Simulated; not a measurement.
The following input was run with an electronic-structure code.

```yaml
crystal:
  lattice:
    - [2.33649926, -6.5813834, 0.0]
    - [2.33649926, 6.5813834, 0.0]
    - [0.0, 0.0, 5.19491932]
  atoms:
    - { symbol: Tl, position: [0.5933044013, 0.4066955987, 0.25] }
    - { symbol: Tl, position: [0.4066955987, 0.5933044013, 0.75] }
    - { symbol: I, position: [0.8740225176, 0.1259774824, 0.25] }
    - { symbol: I, position: [0.1259774824, 0.8740225176, 0.75] }
basis:
  ecutwfc: 420
kpoints:
  mp_grid: { grid: [6, 6, 6] }
hamiltonian:
  xc: pbe
scf:
  occupations: { method: gaussian, width: 0.02 }
output:
  forces: true
  stress: true
  eigenvalues: true
```

Launched with
```bash
dft run input.yaml --threads 1 --pin off --max-ram 1331MiB --backend cpu --events-out ev --progress --plain --runs-dir out
```

These are results of DFT PBE, scalar-relativistic, plane waves, PAW, not measurements.

From the run's log, abridged (iterations and final results):

```
SCF iter   1: F=—  HF=-37916.633305 eV  |F-HF|=—  |Δ(HF+E_count)|=         —  Δρ=6.97e-4  dr2=1.47e-3  ethr=1.77e-3  ⟨swp⟩=9.2  Hψ=8321  notcnv=0
SCF iter   2: F=—  HF=-37916.631654 eV  |F-HF|=—  |Δ(HF+E_count)|=   1.65e-3  Δρ=4.42e-4  dr2=4.68e-4  ethr=2.45e-6  ⟨swp⟩=3.0  Hψ=4344  notcnv=0  defer=59
SCF iter   3: F=—  HF=-37916.631728 eV  |F-HF|=—  |Δ(HF+E_count)|=   7.36e-5  Δρ=2.14e-4  dr2=1.11e-4  ethr=7.80e-7  ⟨swp⟩=2.0  Hψ=2819  notcnv=0  defer=23
automatic band count: iteration 3 solves 35 bands in place of 36: the levels show a gap, and the empty bands left out lie too high to hold charge; the band table lists the bands solved (type scf.n_extra_bands for more)
SCF iter   4: F=—  HF=-37916.631796 eV  |F-HF|=—  |Δ(HF+E_count)|=   6.77e-5  Δρ=5.24e-5  dr2=7.23e-6  ethr=1.85e-7  ⟨swp⟩=2.0  Hψ=2819  notcnv=0  defer=23
SCF iter   5: F=—  HF=-37916.631795 eV  |F-HF|=—  |Δ(HF+E_count)|=   4.05e-7  Δρ=2.14e-5  dr2=6.57e-7  ethr=1.20e-8  ⟨swp⟩=2.2  Hψ=2949  notcnv=0  defer=23
SCF iter   6: F=-37916.631795 eV  HF=-37916.631795 eV  |F-HF|=2.18e-8  |Δ(HF+E_count)|=   4.48e-8  Δρ=5.34e-6  dr2=6.26e-8  ethr=1.67e-10  ⟨swp⟩=9.0  Hψ=9042  notcnv=0
SCF 1 converged in 6 iterations: F = -37916.631795 eV  dr2 = 6.26e-8
SCF converged after 6 iterations
Free energy (F): -37916.631795 eV
Harris-Foulkes:  -37916.631795 eV  (|F-HF|=2.18e-8)
Internal energy: -37916.631795 eV  (E = F + TS)
E sigma→0 (E₀):  -37916.631795 eV
Fermi energy:    6.192224 eV
--- Per-component energies (eV) ---
  E_band       = -839.178677
  E_kinetic    = 1040.100035
  E_local      = -6173.757295  (includes V_loc(G=0)·N_el)
  E_nonlocal   = 453.935468
  E_hartree    = 2876.760055
  E_xc         = -717.891488
  E_vxc        = -541.011265  (∫ρ·V_xc dr)
  E_paw        = -29956.645287  (= ΣΔE_a)
  E_vpaw       = -1371.960055  (= ΣTr[D̂ρ^β])
  E_aug_tail   = 0.000047  (compensation charges beyond the density's cutoff)
  E_ewald      = -5439.133331
  E_smearing   =  0.000000  (= −TS)
--- Forces (eV/Å), atoms counted from 1 ---
  atom   1  Tl     0.00000000    -0.30950763     0.00000000
  atom   2  Tl     0.00000000     0.30950763     0.00000000
  atom   3  I      0.00000000     0.24940526     0.00000000
  atom   4  I      0.00000000    -0.24940526     0.00000000
--- Stress (GPa, compression-positive) ---
        0.407612       0.000000       0.000000
        0.000000       0.389333       0.000000
        0.000000       0.000000       1.206952
  P = ⅓ Tr σ = 0.6680 GPa (6.680 kbar)
--- Band table (eV; the first three rows and the last of 52) ---
  k-point 0: bands = ["-38.4085", "-38.4085", "-38.4076", "-38.4076", "-38.3945", "-38.3945", "-38.3920", "-38.3915", "-38.3887", "-38.3887", "-6.3374", "-6.0193", "-5.0881", "-4.9860", "-4.9436", "-4.9380", "-4.8965", "-4.8873", "-4.8782", "-4.8679", "-4.8061", "-4.8017", "0.4882", "1.6438", "2.9258", "3.1552", "3.9737", "4.2658", "4.2735", "4.6679", "9.3089", "9.6724", "10.2543", "10.3298", "10.8524"]
  k-point 1: bands = ["-38.4085", "-38.4085", "-38.4076", "-38.4076", "-38.3945", "-38.3945", "-38.3920", "-38.3916", "-38.3887", "-38.3887", "-6.2889", "-6.0091", "-5.0781", "-4.9867", "-4.9519", "-4.9433", "-4.8937", "-4.8814", "-4.8796", "-4.8774", "-4.8220", "-4.8181", "0.4198", "1.1585", "2.9538", "3.7831", "4.0700", "4.3292", "4.4736", "4.5461", "8.7832", "9.4219", "9.9734", "10.3103", "10.8290"]
  k-point 2: bands = ["-38.4085", "-38.4085", "-38.4076", "-38.4076", "-38.3945", "-38.3945", "-38.3919", "-38.3916", "-38.3887", "-38.3887", "-6.1703", "-6.0029", "-5.0510", "-4.9940", "-4.9635", "-4.9556", "-4.9042", "-4.8895", "-4.8747", "-4.8738", "-4.8660", "-4.8445", "0.2892", "0.5690", "3.1563", "4.0420", "4.2950", "4.4536", "4.8564", "4.8975", "7.9684", "8.9228", "9.3689", "9.4923", "10.4297"]
  k-point 51: bands = ["-38.4085", "-38.4085", "-38.4076", "-38.4076", "-38.3945", "-38.3945", "-38.3918", "-38.3918", "-38.3887", "-38.3887", "-6.0196", "-6.0196", "-5.0137", "-5.0137", "-4.9604", "-4.9604", "-4.9410", "-4.9410", "-4.8760", "-4.8760", "-4.8678", "-4.8678", "-0.0084", "-0.0084", "4.4158", "4.4158", "4.6456", "4.6456", "5.1059", "5.1059", "7.4188", "7.4188", "9.4777", "9.4777", "10.1563"]
```

The calculation finished and met its thresholds.

Spin–orbit coupling is left out, which can shift energies with elements as heavy as these.

Cost: the PBE single point behind this (4 atoms in its input) took 45 s of wall time on one thread (processor not recorded). The program was a development build.
